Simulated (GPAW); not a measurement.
VSe2:

```
CELL_PARAMETERS angstrom
3.35500 0.00000 0.00000
-1.67750 2.90552 0.00000
0.00000 0.00000 6.13400
ATOMIC_POSITIONS crystal
Se 0.66667 0.33333 0.75000
Se 0.33333 0.66667 0.25000
V 0.00000 0.00000 0.00000
```

```yaml
Program: GPAW 26.7.0
Task: relaxation of cell and atoms
Functional: LDA
Potentials_or_basis: the program's PAW data sets (release 1.2.1) made for this functional
Cutoff: 600 eV
Basis: pw
k_mesh: 6 × 6 × 3
Occupations: fermi-dirac, width 0.05 eV
Spin: collinear spin, ferromagnetic start
Starting_moments: "[0.0, 0.0, 2.0] μB"
```

At the start: pressure -4.6 GPa; volume 19.93 Å³/atom.

Task: Where does the relaxation end?

Result: Over 10 steps the energy falls by 26.6 meV/atom and the volume is 18.19 Å³/atom (-8.7 %); space group P-3m1 (No. 164, to 0.05 Å); moment 0.00 μB per cell.

The path:
```
step  energy change (eV)  largest force (eV/Å)  pressure (GPa)  volume (Å³)
   1              0.0000                0.0226           -4.56        59.79
   2             -0.0145                0.0555           -3.85        59.31
   3             -0.0580                0.4595            0.77        56.35
   4             -0.0642                0.3826            0.68        56.15
   5             -0.0754                0.0257           -0.13        55.58
   6             -0.0756                0.0256           -0.16        55.59
   7             -0.0776                0.0221           -0.44        55.47
   8             -0.0791                0.0119           -0.41        55.07
   9             -0.0798                0.0014           -0.15        54.66
  10             -0.0799                0.0003           -0.02        54.56
```

Final structure:
```
Se V
1.0
     3.24901    0.00000    0.00000
    -1.62451    2.81373    0.00000
     0.00000    0.00000    5.96850
Se V
2 1
Direct
  0.66667 0.33333 0.73831
  0.33333 0.66667 0.26169
  0.00000 0.00000 0.00000
```

Caveat: the k mesh is coarse (spacing up to 0.36 Å⁻¹), so the values aren't converged; each step starts from the last one's moments, so a moment once lost doesn't come back; the real-space grid changes only in steps as the cell moves.

Run time: the LDA cell relaxation behind this (3 atoms in its input) needed 6 min on one thread of Arm Neoverse V1. The host was shared, so the time is rough.
